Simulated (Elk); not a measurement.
Runs of Elk 11.2.3 (patched build) on AgI. Symmetry: Fm-3m, No. 225, cubic system. The conventional cell has a = 6.169 Å, b = 6.169 Å, c = 6.169 Å, α = 90.00°, β = 90.00°, γ = 90.00°. Around I (site symmetry m-3m) lie 6 Ag at 3.08 Å. Ag (site symmetry m-3m) has 6 I at 3.08 Å as nearest neighbours. Measurements of this composition are mostly on another form, of space group No. 229.

| task | level | potentials or basis | muffin-tin radii | gmaxvr | lmaxapw | nxlo | lorbcnd | rgkmax | gap on the mesh (eV) |
| --- | --- | --- | --- | --- | --- | --- | --- | --- | --- |
| band structure | TB-mBJ | APW+lo | Ag 2.6, I 2.6 bohr | 14 | 9 | - | - | 8 | 2.30 |
| band structure | LDA | APW+lo | Ag 2.6, I 2.6 bohr | 14 | 9 | - | - | 8 | 0.51 |
| band structure | PBEsol | APW+lo | Ag 2.6, I 2.6 bohr | 14 | 9 | - | - | 8 | (a) |
| single point | PBEsol | APW+lo converged | I 2.6, Ag 2.6 bohr | 20 | 10 | 2 | yes | 10 | 0.63 |

Alike in all rows: no spin polarisation; cell as given; k mesh 8 × 8 × 8; smearing fermi-dirac 0.05 eV.

Problem. Estimate the missing entries.

Solution. (a) 0.61.

Caveats: spin-orbit coupling is left out, which moves the levels of the heavy elements; some core charge leaks from the spheres; this is a model potential without an energy functional, so only levels have meaning (some runs).

A k mesh can miss the band edges, and the runs leave out spin-orbit coupling on Ag, I.

Wall times with 2 atoms in the input: LDA band structure, 12 s; PBEsol band structure, 12 s; PBEsol single point, 48 s; TB-mBJ band structure, 1.9 min. They ran on 4 threads of Arm Neoverse V1. Launch command: `OMP_NUM_THREADS=4 elk`. The times give a sense of scale, and aren't a controlled comparison. The hosts were shared with other jobs.
